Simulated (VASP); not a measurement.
# Mg7Si (P1) in VASP: reference runs

Aim: a first look at Mg7Si with PBE, on the cell as given.

All numbers are computed with VASP 6.6.1; they aren't measurements. Logs are shortened: lines on timing, memory, paths and dates and some standing lists are left out, and cuts for length are marked.

### 1 The cell of the first run

The typed cell holds 8 atoms: a = 6.263 Å, b = 6.263 Å, c = 4.999 Å, α = 90.00°, β = 90.00°, γ = 120.00°.

The cell comes from a database or a generator and needn't be the stable form of this composition.

### 2 Single point, PBE (all Mg atoms moved 0.3 Å in one direction)

INCAR reads:

```
ALGO = Normal ; EDIFF = 1E-7
ENCUT = 520 ; GGA = PE
ISIF = 2 ; ISMEAR = -1
LASPH = True ; LCHARG = False
LREAL = False ; LWAVE = False
NBANDS = 19 ; NELM = 60
PREC = Accurate ; SIGMA = 0.05
```

KPOINTS reads:

```
k-points
0
Gamma
  5 5 6
```

POSCAR reads:

```
Mg7Si
1.0
    6.2631352400      0.0000000000      0.0000000000
   -3.1315676200      5.4240342200      0.0000000000
    0.0000000000      0.0000000000      4.9993490000
Mg Si
7 1
Direct
    0.5026699400      0.0014274000      0.0070362000
    0.0017264400      0.5004839000      0.0070362000
    0.5026699400      0.5004839000      0.0070362000
    0.1664584400      0.8366954000      0.5070362000
    0.6741494400      0.8366954000      0.5070362000
    0.1664584400      0.3290044000      0.5070362000
    0.6690221100      0.3341317300      0.5070362000
    0.9835119200      0.9944112100      0.9507466100
```

Potentials or basis: VASP PAW PBE potentials, release 64 (Mg, Si).

Launch:

```bash
cat potpaw_PBE.64/Mg/POTCAR potpaw_PBE.64/Si/POTCAR > POTCAR
mpirun -np 1 vasp_std > vasp.out
```

OUTCAR:

```text
EDIFF = 1E-7
   ENCUT = 520
   GGA = PE
   ISIF = 2
   ISMEAR = -1
   LASPH = True
   LREAL = False
   NELM = 60
   PREC = Accurate

 ion  position               nearest neighbor table
   1  0.503  0.001  0.007-   8 3.05   7 3.08   7 3.08   4 3.09   4 3.09   5 3.09   5 3.09   3 3.13
                             2 3.13   3 3.14   2 3.14   8 3.24
   2  0.002  0.500  0.007-   7 3.08   7 3.08   4 3.09   4 3.09   6 3.09   6 3.09   1 3.13   3 3.13
                             8 3.13   1 3.14   3 3.14   8 3.16
   3  0.503  0.500  0.007-   8 3.07   7 3.08   7 3.08   5 3.09   5 3.09   6 3.09   6 3.09   1 3.13
                             2 3.13   1 3.14   2 3.14   8 3.22
   4  0.166  0.837  0.507-   8 2.89   6 3.08   5 3.08   2 3.09   2 3.09   1 3.09   1 3.09   7 3.13
                             7 3.13   6 3.18   5 3.18   8 3.34
   5  0.674  0.837  0.507-   8 2.78   6 3.08   4 3.08   3 3.09   3 3.09   1 3.09   1 3.09   7 3.13
                             7 3.13   6 3.18   4 3.18   8 3.25
   6  0.166  0.329  0.507-   8 2.87   5 3.08   4 3.08   3 3.09   3 3.09   2 3.09   2 3.09   7 3.13
                             7 3.13   4 3.18   5 3.18   8 3.32
   7  0.669  0.334  0.507-   1 3.08   1 3.08   2 3.08   2 3.08   3 3.08   3 3.08   5 3.13   6 3.13
                             4 3.13   4 3.13   5 3.13   6 3.13
   8  0.984  0.994  0.951-   5 2.78   6 2.87   4 2.89   1 3.05   3 3.07   2 3.13   2 3.16   3 3.22
                             1 3.24   5 3.25   6 3.32   4 3.34

  LATTYP: Found a hexagonal cell.
 ALAT       =     6.2631352400
 C/A-ratio  =     0.7982182738

  Lattice vectors:

 A1 = (   6.2631352400,   0.0000000000,   0.0000000000)
 A2 = (  -3.1315676200,   5.4240342200,   0.0000000000)
 A3 = (   0.0000000000,   0.0000000000,   4.9993490000)

Analysis of symmetry for initial positions (statically):
=====================================================================
 Subroutine PRICEL returns:
 Original cell was already a primitive cell.

 Routine SETGRP: Setting up the symmetry group for a
 hexagonal supercell.

 Subroutine GETGRP returns: Found  1 space group operations
 (whereof  1 operations were pure point group operations)
 out of a pool of 24 trial point group operations.

The static configuration has the point symmetry C_1 .

Analysis of symmetry for dynamics (positions and initial velocities):
=====================================================================
 Subroutine PRICEL returns:
 Original cell was already a primitive cell.

 Routine SETGRP: Setting up the symmetry group for a
 hexagonal supercell.

 Subroutine GETGRP returns: Found  1 space group operations
 (whereof  1 operations were pure point group operations)
 out of a pool of 24 trial point group operations.

The dynamic configuration has the point symmetry C_1 .

 Subroutine INISYM returns: Found  1 space group operations
 (whereof  1 operations are pure point group operations),
 and found     1 'primitive' translations

----------------------------------------------------------------------------------------

                                     Primitive cell

  volume of cell :     169.8352

  direct lattice vectors                    reciprocal lattice vectors
     6.263135240  0.000000000  0.000000000     0.159664443  0.092182309  0.000000000
    -3.131567620  5.424034220  0.000000000     0.000000000  0.184364619  0.000000000
     0.000000000  0.000000000  4.999349000     0.000000000  0.000000000  0.200026043

  length of vectors
     6.263135240  6.263135236  4.999349000     0.184364618  0.184364619  0.200026043

  position of ions in fractional coordinates (direct lattice)
     0.502669940  0.001427400  0.007036200
     0.001726440  0.500483900  0.007036200
     0.502669940  0.500483900  0.007036200
     0.166458440  0.836695400  0.507036200
     0.674149440  0.836695400  0.507036200
     0.166458440  0.329004400  0.507036200
     0.669022110  0.334131730  0.507036200
     0.983511920  0.994411210  0.950746610

  ion indices of the primitive-cell ions
   primitive index   ion index
                 1           1
                 2           2
                 3           3
                 4           4
                 5           5
                 6           6
                 7           7
                 8           8

----------------------------------------------------------------------------------------

 KPOINTS: k-points

Automatic generation of k-mesh.
 Grid dimensions read from file:
 generate k-points for:    5    5    6

 Generating k-lattice:

  Cartesian coordinates                     Fractional coordinates (reciprocal lattice)
     0.031932889  0.018436462  0.000000000     0.200000000  0.000000000  0.000000000
     0.000000000  0.036872924  0.000000000     0.000000000  0.200000000  0.000000000
     0.000000000  0.000000000  0.033337674     0.000000000  0.000000000  0.166666667

  Length of vectors
     0.036872924  0.036872924  0.033337674

  Shift w.r.t. Gamma in fractional coordinates (k-lattice)
     0.000000000  0.000000000  0.000000000

 Subroutine IBZKPT returns following result:
 ===========================================

 Found     76 irreducible k-points:

 Following reciprocal coordinates:
            Coordinates               Weight
  0.000000  0.000000  0.000000      1.000000
  0.200000  0.000000  0.000000      2.000000
  0.000000  0.200000  0.000000      2.000000
 -0.200000  0.200000  0.000000      2.000000
  0.400000 -0.000000  0.000000      2.000000
  0.000000  0.400000  0.000000      2.000000
[... 16 lines left out ...]
 -0.400000  0.400000  0.166667      2.000000
 -0.400000  0.000000  0.166667      2.000000
 [... further k-points ...]
   k-points           NKPTS =     76   k-points in BZ     NKDIM =     76   number of bands    NBANDS=     19
   number of dos      NEDOS =    301   number of ions     NIONS =      8
   total plane-waves  NPLWV =  92160
   dimension x,y,z NGX =    48 NGY =   48 NGZ =   40
   dimension x,y,z NGXF=    96 NGYF=   96 NGZF=   80
   ions per type =               7   1
   NGX,Y,Z   is equivalent  to a cutoff of  12.74, 12.74, 13.30 a.u.
   NGXF,Y,Z  is equivalent  to a cutoff of  25.48, 25.48, 26.60 a.u.
 SYSTEM =  unknown system
   PREC   = accura    normal or accurate (medium, high low for compatibility)
   ISTART =      0    job   : 0-new  1-cont  2-samecut
   ICHARG =      2    charge: 1-file 2-atom 10-const
   ISPIN  =      1    spin polarized calculation?
   LNONCOLLINEAR =      F non collinear calculations
   LSORBIT =      F    spin-orbit coupling
   LASPH  =      T    aspherical Exc in radial PAW
   ENCUT  =  520.0 eV  38.22 Ry    6.18 a.u.  11.65 11.65  9.30*2*pi/ulx,y,z
   NELM   =     60;   NELMIN=  2; NELMDL= -5     # of ELM steps
   EDIFF  = 0.1E-06   stopping-criterion for ELM
   LREAL  =      F    real-space projection
   EDIFFG = 0.1E-05   stopping-criterion for IOM
   NSW    =      0    number of steps for IOM
   IBRION =     -1    ionic relax: 0-MD 1-quasi-New 2-CG
   NFREE  =      0    steps in history (QN), initial steepest desc. (CG)
   ISIF   =      2    stress and relaxation
   ISYM   =      2    0-nonsym 1-usesym 2-fastsym
   POTIM  = 0.5000    time-step for ionic-motion
   TEBEG  =    0.0;   TEEND  =   0.0 temperature during run
   PSTRESS=    0.0 pullay stress
   NELECT =      18.0000    total number of electrons
   NUPDOWN=      -1.0000    fix difference up-down
   EMIN   =  10.00;   EMAX   =-10.00  energy-range for DOS
   EFERMI =   0.00;   METHOD = LEGACY
   ISMEAR =    -1;   SIGMA  =   0.05  broadening in eV -4-tet -1-fermi 0-gaus
   EFERMI_NEDOS =   21; number of points for ismear=-14 and -15
   IALGO  =     38    algorithm
   IMIX   =      4    mixing-type and parameters
     AMIX     =   0.40;   BMIX     =  1.00
     AMIX_MAG =   1.60;   BMIX_MAG =  1.00
  volume/ion in A,a.u.               =      21.23       143.26
  Fermi-wavevector in a.u.,A,eV,Ry     =   0.774741  1.464048  8.166534  0.600223
  Thomas-Fermi vector in A             =   1.876861
   LORBIT       =      0    0 simple, 1 ext, 2 COOP (PROOUT), +10 PAW based schemes
   GGA     = PE    functional components
   LHFCALC =     F    Hartree Fock is set to
   AEXX    =    0.0000 exact exchange contribution
   IVDW    =     0    specifies the selected vdW correction
   LEPSILON=     F    determine dielectric tensor
   LRPA    =     F    only Hartree local field effects (RPA)
 non-spin polarized calculation
  energy-cutoff  :      520.00
  volume of cell :      169.84
 maximum number of plane-waves:      4620
   NGX = 23   NGY = 23   NGZ = 19

 number of electron      18.0000000 magnetization

 Free energy of the ion-electron system (eV)
  ---------------------------------------------------
  ext. energy  EPLUGINS =         0.00000000
  ---------------------------------------------------
  free energy    TOTEN  =       -15.54605314 eV

  energy without entropy =      -15.51739986  energy(sigma->0) =      -15.53172650

 E-fermi :   3.3860     XC(G=0):  -8.8373

 val. band max:        3.3693332997   @ k =  -0.4000   0.2000   0.0000
 cond. band min:       3.3907799634   @ k =   0.0000   0.0000   0.3333
 fundamental gap:      0.0214466637
 Fermi energy:         3.3860378276

 k-point     1 :       0.0000    0.0000    0.0000
  band No.  band energies     occupation
      1      -5.1576      2.00000
      2      -1.4722      2.00000
      3       0.2281      2.00000
      4       0.2438      2.00000
      5       0.9905      2.00000
      6       1.1155      2.00000
[... 11 lines left out ...]
     18       6.5044      0.00000
     19       7.1909      0.00000

 k-point     2 :       0.2000    0.0000    0.0000
  band No.  band energies     occupation
      1      -5.0308      2.00000
      2      -1.9308      2.00000
      3      -0.3051      2.00000
      4      -0.1705      2.00000
      5       0.9617      2.00000
      6       1.1512      2.00000
[... 476 lines left out ...]
 k-point    24 :      -0.4000    0.0000    0.1667
  band No.  band energies     occupation
      1      -4.6586      2.00000
      2      -2.4523      2.00000
      3      -0.7920      2.00000
      4      -0.3670      2.00000
      5       0.3099      2.00000
      6       1.4429      2.00000
[... 11 lines left out ...]
     18       7.5252      0.00000
     19       8.2140      0.00000

 [... further k-points ...]

------------------------ aborting loop because EDIFF is reached ----------------------------------------

  FORCE on cell =-STRESS in cart. coord.  units (eV):
  Direction    XX          YY          ZZ          XY          YZ          ZX
  --------------------------------------------------------------------------------------
  -------------------------------------------------------------------------------------
  Total        0.5822295      0.5509356     -0.1480106     -0.0054764      0.0831853      0.2052297
  in kB        5.4925893      5.1973712     -1.3962899     -0.0516629      0.7847472      1.9360793
  external PRESSURE =       3.0978902 kB  Pullay stress =       0.0000000 kB

 VOLUME and BASIS-vectors are now :
 -----------------------------------------------------------------------------
  energy-cutoff  :      520.00
  volume of cell :      169.84
      direct lattice vectors                 reciprocal lattice vectors
     6.263135240  0.000000000  0.000000000     0.159664443  0.092182309  0.000000000
    -3.131567620  5.424034220  0.000000000     0.000000000  0.184364619  0.000000000
     0.000000000  0.000000000  4.999349000     0.000000000  0.000000000  0.200026043

 POSITION                                       TOTAL-FORCE (eV/Angst)
 -----------------------------------------------------------------------------------
      3.14382      0.00774      0.03518        -0.021846     -0.012263     -0.026140
     -1.55649      2.71464      0.03518        -0.010743     -0.001876     -0.023566
      1.58099      2.71464      0.03518        -0.023158     -0.005589     -0.027344
     -1.57762      4.53826      2.53485         0.032692     -0.026804     -0.061640
      1.60212      4.53826      2.53485        -0.122517     -0.070974     -0.176364
      0.01225      1.78453      2.53485        -0.006814      0.057439     -0.079045
      3.14382      1.81234      2.53485        -0.015152     -0.005919     -0.014459
      3.04580      5.39372      4.75311         0.167538      0.065985      0.408557
 -----------------------------------------------------------------------------------
    total drift:                               -0.000044     -0.000027     -0.000270

  FREE ENERGIE OF THE ION-ELECTRON SYSTEM (eV)
  ---------------------------------------------------
  free  energy   TOTEN  =       -15.5460531435 eV

  energy  without entropy=      -15.5173998562  energy(sigma->0) =      -15.53172650
```

Run time: 3.6 min. Hardware: 1 thread of Intel Xeon 6975P-C (Granite Rapids), shared host; peak memory 0.41 GiB.

Results:

```yaml
Free_energy: -15.5461 eV
Pressure: 0.3 GPa
Largest_force: 0.446 eV/Å
Band_gap_on_the_k_mesh: none (metal or under the smearing width)
```

Forces in eV/Å, atoms in the order of the input:
```
Mg  -0.022 -0.012 -0.026
Mg  -0.011 -0.002 -0.024
Mg  -0.023 -0.006 -0.027
Mg   0.033 -0.027 -0.062
Mg  -0.123 -0.071 -0.176
Mg  -0.007  0.057 -0.079
Mg  -0.015 -0.006 -0.014
Si   0.168  0.066  0.409
```

Levels at points of the mesh, in eV from the Fermi level:
| k point | band 7 | band 8 | band 9 | band 10 | band 11 | band 12 |
| --- | --- | --- | --- | --- | --- | --- |
| (0.00, 0.00, 0.00) | -2.25 | -2.24 | -1.45 | 1.02 | 2.15 | 2.45 |
| (0.00, 0.00, 0.50) | -1.20 | -1.19 | -1.14 | -0.50 | -0.47 | -0.46 |
